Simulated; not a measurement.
Optical constants of ScAl2

Level of theory: DFT PBE, scalar-relativistic, plane waves, PAW. Cutoff 420 eV, 8×8×8 k-points (Γ-centred), Fermi-Dirac smearing of 0.15 eV. No spin polarisation.

Relaxed structure:
```
CELL_PARAMETERS angstrom
0.00000 3.79483 3.79483
3.79483 0.00000 3.79483
3.79483 3.79483 0.00000
ATOMIC_POSITIONS crystal
Sc 0.50000 0.50000 0.50000
Sc 0.75000 0.75000 0.75000
Al 0.12500 0.12500 0.12500
Al 0.62500 0.12500 0.12500
Al 0.12500 0.62500 0.12500
Al 0.12500 0.12500 0.62500
```

In a metal these results depend on the k mesh and the smearing.

Independent-particle response (no local fields, no excitons) on a 14×14×14 mesh, broadened by 0.1 eV; the Drude term is undamped and its weight carries the smearing above, which sets much of it in a semimetal. The run couldn't bound its error over part or most of this range, so small peaks and near ties are unsure. Light polarised along z. ε₁ lacks the small share of bands above those solved.

Problem. Tabulate n, κ, the reflectivity and the absorption coefficient against photon energy.

Solution.
```tsv
E (eV)	n	κ	R	α (10⁵ cm⁻¹)
0.2	2.06	17.59	0.97	3.57
0.6	3.16	5.65	0.74	3.43
1.0	4.63	3.15	0.55	3.19
1.4	4.85	3.79	0.60	5.38
1.8	4.28	4.90	0.67	8.95
2.2	2.79	4.06	0.64	9.05
2.6	2.44	3.06	0.54	8.07
3.0	2.82	2.67	0.48	8.11
3.4	2.95	3.33	0.56	11.47
3.8	2.32	3.45	0.60	13.29
4.2	2.11	3.36	0.60	14.30
4.6	1.77	3.09	0.59	14.38
5.0	1.47	3.30	0.66	16.74
5.4	1.04	3.05	0.69	16.70
5.8	0.88	2.94	0.71	17.26
6.2	0.59	2.61	0.75	16.43
6.6	0.47	2.49	0.77	16.67
7.0	0.34	2.23	0.80	15.82
7.4	0.29	2.02	0.80	15.14
7.8	0.24	1.86	0.81	14.67
8.2	0.22	1.70	0.80	14.15
8.6	0.18	1.57	0.81	13.70
```

Problem. Where is the highest local maximum of ε₂ between 0.3 and 9 eV?

Solution. At 1.7 eV, where ε₂ = 43.1.

Cost: 1 run of about 0.92 core-minutes, on AMD EPYC 9R45 (Zen 5) (shared hosts).